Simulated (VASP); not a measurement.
The system is LiMg.

```xyz
2
Lattice="3.4153 0.0000 0.0000 0.0000 3.4153 0.0000 0.0000 0.0000 3.4153" Properties=species:S:1:pos:R:3 pbc="T T T"
Mg    1.7077    1.7077    1.7077
Li    0.0000    0.0000    0.0000
```

The cell comes from a database or a generator and needn't be the stable form of this composition.

- Program: VASP 6.6.1
- Task: single point
- Functional: PBE
- Potentials or basis: VASP PAW PBE potentials, release 64 (Mg, Li_sv)
- Cutoff: 520 eV
- k mesh: 8 × 8 × 8
- Occupations: fermi-dirac, width 0.05 eV
- Spin: no spin polarisation

On this cell: largest force zero by symmetry; band gap on the k mesh none (metal or under the smearing width).

The same run follows on a disturbed copy (atoms moved at random, drawn with an rms of 0.05 Å):

```
Mg Li
1.0
     3.41533    0.00000    0.00000
     0.00000    3.41533    0.00000
     0.00000    0.00000    3.41533
Mg Li
1 1
Direct
  0.50482 0.51140 0.50285
  0.99339 0.00714 0.98560
```

Task: What changes?

Result: The energy (extrapolated to zero smearing) moves by +2.7 meV/atom; largest force 0.152 eV/Å; band gap on the k mesh none (metal or under the smearing width).

Forces on the atoms (eV/Å):
```
Mg  -0.082 -0.031 -0.124
Li   0.082  0.031  0.124
```

Timing: of two timed runs behind this (PBE single point; inputs of 2 atoms), the shorter needed 15 s of wall time and the longer 69 s, on one MPI rank of Intel Xeon Platinum 8488C (Sapphire Rapids). Launch command: `mpirun -np 1 vasp_std > vasp.out`. The hosts were shared, so the times are rough.
